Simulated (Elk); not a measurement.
# Band structure of Pr$_{3}$Al

```
CELL_PARAMETERS angstrom
4.92750 0.00000 0.00000
0.00000 4.92750 0.00000
0.00000 0.00000 4.92750
ATOMIC_POSITIONS crystal
Pr 0.00000 0.50000 0.50000
Pr 0.50000 0.50000 0.00000
Pr 0.50000 0.00000 0.50000
Al 0.00000 0.00000 0.00000
```

Atom numbers follow the list: Pr1, Pr2, Pr3, Al4.

Structure from Materials Project entry mp-2093 (possibly hypothetical), not relaxed further.

Semilocal functionals without a Hubbard term describe localised f shells poorly; where the shell is localised, the real material differs.

Runs of this kind can end on a higher state of the open shell or of the magnetic order, so this needn't be the ground state of the method.

No spin–orbit coupling, which matters for the heavy atoms here.

The calculation used DFT, PBE, all-electron APW+lo, Dirac cores, scalar-relativistic bands in Elk 11.2.3 with local patches.

Numerical set-up: a Γ-centred 7×7×7 k mesh, Fermi–Dirac smearing of 0.0816 eV, R·Kmax = 8 on the mean sphere radius, lmax = 10, spin-polarised from start moments Pr1 up, Pr2 up, Pr3 up, ending with a cell moment of 7.69 μB; Elk's stock basis has no local orbital for empty d or f shells, so empty levels can lie too high; no run of a second program bears this one out, and levels, gaps and moments can depend on Elk's basis and start.

Points in fractions of the reciprocal vectors of this cell: Γ (0, 0, 0), X (0, 0.5, 0), M (0.5, 0.5, 0), R (0.5, 0.5, 0.5). The path joins them by straight lines in the order Γ–X–M–Γ–R–X–R–M; legs that retrace an earlier one aren't tabulated. Energies are in eV from the Fermi level.

Metal or insulator at this level of theory?

No gap opens: metallic or semimetallic.

Tabulate bands 26 to 31 of the spin-up channel, counted from the lowest band of the run, along the path.


```tsv
k (1/Å)	point	band 26	band 27	band 28	band 29	band 30	band 31
0.00	Γ	-0.31	-0.09	-0.06	-0.04	-0.03	-0.02
0.13		-0.31	-0.09	-0.05	-0.04	-0.02	-0.01
0.26		-0.28	-0.08	-0.04	-0.03	0.00	0.02
0.38		-0.24	-0.06	-0.03	-0.01	0.07	0.10
0.51		-0.20	-0.05	-0.04	-0.01	0.15	0.19
0.64	X	-0.19	-0.05	-0.04	-0.01	0.21	0.22
0.77		-0.20	-0.07	-0.02	-0.01	0.20	0.25
0.89		-0.20	-0.08	-0.01	0.02	0.19	0.29
1.02		-0.15	-0.08	0.00	0.04	0.20	0.33
1.15		-0.09	-0.08	0.01	0.06	0.23	0.33
1.28	M	-0.09	-0.07	0.01	0.06	0.26	0.30
1.43		-0.11	-0.08	0.01	0.06	0.22	0.33
1.58		-0.19	-0.08	-0.01	0.04	0.17	0.30
1.73		-0.25	-0.09	-0.02	0.02	0.12	0.15
1.88		-0.27	-0.09	-0.04	-0.01	0.00	0.05
2.03		-0.31	-0.09	-0.05	-0.03	-0.02	-0.02
2.18	Γ	-0.31	-0.09	-0.06	-0.04	-0.03	-0.02
2.33		-0.31	-0.10	-0.05	-0.03	-0.02	-0.01
2.49		-0.28	-0.09	-0.06	-0.01	-0.01	0.05
2.65		-0.21	-0.05	-0.02	0.02	0.10	0.19
2.81		-0.17	-0.03	0.01	0.05	0.23	0.24
2.97		-0.12	-0.02	0.01	0.03	0.23	0.26
3.12		-0.07	-0.01	0.01	0.02	0.26	0.29
3.28	R	-0.06	-0.02	0.02	0.03	0.27	0.31
3.43		-0.06	-0.02	0.01	0.03	0.25	0.30
3.58		-0.09	-0.03	0.00	0.02	0.21	0.30
3.73		-0.13	-0.05	-0.01	0.13	0.15	0.30
3.88		-0.18	-0.07	-0.03	0.07	0.24	0.29
4.03		-0.20	-0.06	-0.04	0.01	0.21	0.26
4.18	X	-0.19	-0.05	-0.04	-0.01	0.21	0.22
5.08	R	-0.06	-0.02	0.02	0.03	0.27	0.31
5.24		-0.07	-0.03	0.01	0.02	0.25	0.31
5.40		-0.08	-0.06	-0.03	0.02	0.18	0.33
5.56		-0.08	-0.06	-0.03	0.01	0.09	0.35
5.72	M	-0.09	-0.07	0.01	0.06	0.26	0.30
```

Cost: the Elk run behind this (4 atoms in its input) took 6.2 min (wall time) on one thread (processor not recorded).
